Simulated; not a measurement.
Runs of the program on AlP. It takes space group F-43m (No. 216, cubic). The conventional cell has a = 5.451 Å, b = 5.451 Å, c = 5.451 Å, α = 90.00°, β = 90.00°, γ = 90.00°. Around P (site symmetry -43m) lie 4 Al at 2.36 Å. Al (site symmetry -43m) is surrounded by 4 P at 2.36 Å.

```tsv
task	level	points for each segment of the path	gap on the mesh (eV)	pressure (GPa)	V0 of scaled cells (Å³/atom)	B0 (GPa)
band structure	LDA	14	(c)	-0.8	-	-
equation of state	PBE	-	-	-	(b)	83
band structure	PBE	14	1.57	(a)	-	-
equation of state	LDA	-	-	-	20.06	90
```

Alike in all rows: potentials or basis built-in PAW; no spin polarisation; cell as given; k mesh 8 × 8 × 8; cutoff (eV) 420; smearing fermi-dirac 0.05 eV.

**Question.** Estimate the missing entries.

**Answer.** (a) 2.7; (b) 20.89; (c) 1.44.

Caveats: the PAW data sets come from PBE, with cores solved anew for the run's functional, which leaves a small shift of forces and pressure (some runs).

Wall-clock times with 2 atoms in the input: PBE band structure, 2.6 s; LDA band structure, 3.5 s; PBE equation of state, 6.1 s; LDA equation of state, 6.6 s. They ran on one thread of Intel Xeon at 2.3 GHz. This isn't a like-for-like benchmark. The hosts were shared with other jobs. The program was a development build.
